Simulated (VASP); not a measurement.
# P: a run that fails (relaxation of the atoms)

P, sheet, 4 atoms in the cell. PBE; PAW potentials P (PBE set).

INCAR:
```
SYSTEM = P
  GGA = PE
  LDIPOL = .TRUE.
  IDIPOL = 3
  DIPOL = 0.5 0.5 0.500
  ISMEAR = 0
  SIGMA = 0.03
  LWAVE = .FALSE.
  LCHARG = .FALSE.
  ISIF = 0
  NSW = 30
  PREC = Low
  LASPH = .TRUE.
  LREAL = .FALSE.
  ALGO = Normal
  EDIFF = 0.001
  NELM = 77
  GGA_COMPAT = .FALSE.
  IBRION = 2
  EDIFFG = -1E-4
  ENCUT = 330
  EFERMI = MIDGAP
  NELMDL = -8
```

KPOINTS:
```
Automatic mesh
0
Gamma
  3 4 1
  0 0 0
```

POSCAR:
```
P
1.0
    4.5436355900      0.0000000000      0.0000000000
    0.0000000000     -3.2954862482      0.0000000000
    0.0000000000      0.0000000000    -18.0954456430
P
4
Direct
   -0.0083850000     -0.0037850000      0.4429050000
    0.1736300000      0.0116790000      0.5574870000
    0.6704870000      0.4886490000      0.4417870000
    0.4979230000      0.4947280000      0.5585740000
```

Commands:
```
cat potpaw_PBE.64/P/POTCAR > POTCAR
mpirun -np 1 vasp_std > vasp.out
```

OSZICAR:
```
N       E                     dE             d eps       ncg     rms          rms(c)
DAV:   1     0.115418499962E+03    0.11542E+03   -0.53503E+03   196   0.719E+02
DAV:   2    -0.847297723196E+01   -0.12389E+03   -0.11767E+03   298   0.165E+02
DAV:   3    -0.212305759520E+02   -0.12758E+02   -0.12718E+02   250   0.638E+01
DAV:   4    -0.215005908142E+02   -0.27001E+00   -0.26951E+00   292   0.113E+01
DAV:   5    -0.215094702945E+02   -0.88795E-02   -0.88784E-02   302   0.180E+00
DAV:   6    -0.215096544213E+02   -0.18413E-03   -0.18413E-03   294   0.223E-01
DAV:   7    -0.215096581636E+02   -0.37422E-05   -0.37422E-05   282   0.301E-02
[... 16 lines left out ...]
DAV:   2    -0.213235365047E+02   -0.26830E-08   -0.21887E-09    98   0.348E-04
  29 F= -.21323537E+02 E0= -.21323537E+02  d E =-.871869E-06
       N       E                     dE             d eps       ncg     rms          rms(c)
DAV:   1    -0.213235365631E+02   -0.61054E-07   -0.51289E-06    98   0.144E-02    0.109E-03
DAV:   2    -0.213235366284E+02   -0.65327E-07   -0.69537E-07    98   0.649E-03
  30 F= -.21323537E+02 E0= -.21323537E+02  d E =-.123697E-06
```

## What went wrong?

The run stops at its limit of 30 ionic steps (NSW) before it has reached its goal. Cause: force threshold below the noise of the forces. The loose EDIFF and the low precision leave more noise in the forces than EDIFFG allows.

Changes that mend it:
```
- PREC = Low
- EDIFF = 0.001
- EDIFFG = -0.0001
+ PREC = Accurate
+ EDIFF = 1e-06
+ EDIFFG = -0.01
+ NELMIN = 4
```

The faulty run was also given a lower NELM and NSW, to keep it short.

Timing: 3 timed runs behind this (inputs of 4 atoms; 1 unconverged or failed) lasted 19 s to 36 min of wall time each, on one MPI rank of Intel Xeon 6975P-C (Granite Rapids). The hosts were shared, so the times are rough.
